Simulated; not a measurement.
Method: DFT, PBE, PAW with the program's default frozen-core files, scalar-relativistic.

Each compound is held at the geometry listed; prototypes and MP cells needn't be known phases (conventional cell, sites, settings):

RbScS2: R-3m, a = 3.83 Å, b = 3.83 Å, c = 22.66 Å, α = 90.00°, β = 90.00°, γ = 120.00°; Rb 3a (0.000 0.000 0.000), Sc 3b (0.333 0.667 0.167), S 6c (0.000 0.000 0.228); COD 2020008, measured; 8×8×8 k mesh, smearing 0.02 eV, no spin
RbLuS2: R-3m, a = 3.99 Å, b = 3.99 Å, c = 22.84 Å, α = 90.00°, β = 90.00°, γ = 120.00°; Rb 3a (0.000 0.000 0.000), Lu 3b (0.667 0.333 0.833), S 6c (0.333 0.667 0.897); COD 4030790, measured; 9×9×9 k mesh, smearing 0.01 eV, no spin
RbYS2: R-3m, a = 4.04 Å, b = 4.04 Å, c = 22.83 Å, α = 90.00°, β = 90.00°, γ = 120.00°; Rb 3a (0.000 0.000 0.000), Y 3b (0.333 0.667 0.167), S 6c (0.000 0.000 0.231); COD 2105804, measured; 8×8×8 k mesh, smearing 0.01 eV, no spin
RbNbO3: P4mm, a = 4.01 Å, b = 4.01 Å, c = 4.32 Å, α = 90.00°, β = 90.00°, γ = 90.00°; Rb 1a (0.000 0.000 0.000), Nb 1b (0.500 0.500 0.525), O 1b (0.500 0.500 0.951), O 2c (0.500 0.000 0.474); COD 1568982, measured, may be off; 7×7×7 k mesh, smearing 0.05 eV, no spin
RbCl: F-43m, a = 7.41 Å, b = 7.41 Å, c = 7.41 Å, α = 90.00°, β = 90.00°, γ = 90.00°; Rb 4a (0.000 0.000 0.000), Cl 4d (0.250 0.250 0.750); zincblende type, relaxed by us; 11×11×11 k mesh, smearing 0.05 eV, no spin

Semilocal functionals give too small gaps and can close them; gaps under 0.4 eV may also close off the mesh.

Spin–orbit coupling is left out, though it moves levels of the heavy atoms by tenths of an eV or more.

The table gives the Bader charge on Rb.

```csv
compound,charge,gap
RbScS2 (R-3m),+0.77 e,1.73 eV
RbLuS2 (R-3m),+0.78 e,2.30 eV
RbYS2 (R-3m),+0.78 e,2.31 eV
RbNbO3 (P4mm),+0.82 e,1.56 eV
RbCl (F-43m),+0.85 e,4.46 eV
```

Timing: 5 timed runs behind this (inputs of 2 to 5 atoms) took 16 to 57 s of wall time each (median 25 s), on 1 to 2 threads (processor not recorded). Launch command of the longest: `dft run input.yaml --threads 1 --pin off --max-ram 3072MiB --backend cpu --events-out ev --progress --plain --runs-dir out`. The program was a development build.
